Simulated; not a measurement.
Te2Rh: a run of the program with trial settings.

```yaml
crystal:
  lattice:
    - [3.9200001806, 0.0, 0.0]
    - [-1.9600000903, 3.3948197393, 0.0]
    - [0.0, 0.0, 5.41]
  atoms:
    - { symbol: Te, position: [0.3333333333, 0.6666666667, 0.25] }
    - { symbol: Te, position: [0.6666666667, 0.3333333333, 0.75] }
    - { symbol: Rh, position: [0.0, 0.0, 0.0] }
basis:
  ecutwfc: 420
kpoints:
  mp_grid: { grid: [3, 3, 1] }
hamiltonian:
  xc: lda
scf:
  occupations: { method: gaussian, width: 0.1 }
output:
  forces: true
  stress: true
  eigenvalues: true
```

Command:

```bash
dft run input.yaml --threads 1 --pin off --max-ram 1331MiB --backend cpu --events-out ev --progress --plain --runs-dir out
```

Output, shortened (HF is the Harris–Foulkes energy, dr2 the density residual in eV):

```text
Pseudopotential: Te, paw, valence charge 16, recommended cutoff 420 eV (normal)
Pseudopotential: Rh, paw, valence charge 17, recommended cutoff 420 eV (normal)
Crystal: 3 atoms, lattice volume = 71.995 Å³
Basis set: ecut = 420 eV, 1399 PW (Γ)
Bands: 30, of which v1, the nominal top of the filled ones, is band 25 counted from 1 (24 counted from 0)
Symmetry: 12 space group operations
Space group: P-3m1 (ITA 164), of the structure as read, at distance tolerance 4.2e-5 Å
k-points: 3 of 9
PAW frozen core: Te, regenerated for the run's functional, and the local potential with it (the file was generated under x = pbe(κ = 0.804, μ = 0.2195), c = pbe(β = 0.0667))
PAW frozen core: Rh, regenerated for the run's functional, and the local potential with it (the file was generated under x = pbe(κ = 0.804, μ = 0.2195), c = pbe(β = 0.0667))
Initial density: superposition of atomic densities, corrected by the library's trained network
SCF iter   1: HF=-19934.414837 eV  Δρ=1.07e-2  dr2=8.34e-2
SCF iter   2: HF=-19934.406921 eV  Δρ=5.16e-3  dr2=4.18e-2
SCF iter   3: HF=-19934.402640 eV  Δρ=3.55e-3  dr2=1.68e-2
SCF iter   4: HF=-19934.400595 eV  Δρ=1.29e-3  dr2=2.79e-3
SCF iter   5: HF=-19934.400063 eV  Δρ=5.50e-4  dr2=1.52e-4
SCF iter   6: HF=-19934.400016 eV  Δρ=1.09e-4  dr2=8.89e-6
SCF iter   7: HF=-19934.400023 eV  Δρ=3.25e-5  dr2=5.32e-7
SCF iter   8: F=-19934.400023 eV  HF=-19934.400023 eV  Δρ=9.49e-6  dr2=4.34e-8
SCF 1 converged in 8 iterations: F = -19934.400023 eV  dr2 = 4.34e-8
SCF converged after 8 iterations
Free energy (F): -19934.400023 eV
E sigma→0 (E₀):  -19934.381889 eV
Entropy (-TS):   -0.036268 eV (-12.089 meV/atom)
Fermi energy:    11.828086 eV
--- Forces (eV/Å), atoms counted from 1 ---
  atom   1  Te    -0.00000000    -0.00000000     0.11035257
  atom   2  Te    -0.00000000     0.00000000    -0.11035257
  atom   3  Rh     0.00000000    -0.00000000     0.00000000
--- Stress (GPa, compression-positive) ---
       -4.977170      -0.000000      -0.000000
       -0.000000      -4.977170      -0.000000
       -0.000000      -0.000000      -0.570637
  P = ⅓ Tr σ = -3.5083 GPa (-35.083 kbar)
```

These settings were drawn at random to show what each does; none of the numbers is a converged property of the crystal.

Wall time of the runs with 3 atoms in the input: LDA single point, 2.2 s; PBE single point, 6.7 s. They ran on one thread (processor not recorded). This isn't a like-for-like benchmark. The program was a development build.
